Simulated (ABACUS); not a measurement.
**InP: equation of state with revPBE**

InP:

```
In P
1.0
     0.00000    2.93050    2.93050
     2.93050    0.00000    2.93050
     2.93050    2.93050    0.00000
In P
1 1
Cartesian
  0.0000 0.0000 0.0000
  4.3957 4.3957 4.3957
```

```json
{
  "Program": "ABACUS 3.10.1",
  "Task": "equation of state",
  "Functional": "revPBE",
  "Potentials or basis": "PseudoDojo NC SR 0.4.1 PBE standard",
  "Cutoff": "966 eV",
  "Density cutoff": "3864 eV",
  "Basis": "plane waves",
  "k mesh": "6 × 6 × 6",
  "Occupations": "fermi-dirac, width 0.05 eV",
  "Spin": "no spin polarisation"
}
```

The equilibrium volume is 26.96 Å³/atom (rough: see the caveat). The bulk modulus is 57 GPa (rough).

Energy against volume, from the lowest point:
```
volume (Å³/atom)  energy (meV/atom)
          23.657              90.84
          24.160              62.62
          24.663              40.38
          25.167              23.51
          25.670              11.47
          26.173               3.78
          26.677               0.00
```

All runs of the series together: 43 s on 4 threads of Intel(R) Xeon(R) Platinum 8259CL CPU @ 2.50GHz (Skylake/Cascade Lake), on a shared host.

Caveat: the minimum lies near or beyond the end of the volumes run; the potentials were made for another functional, which shifts forces and pressure.
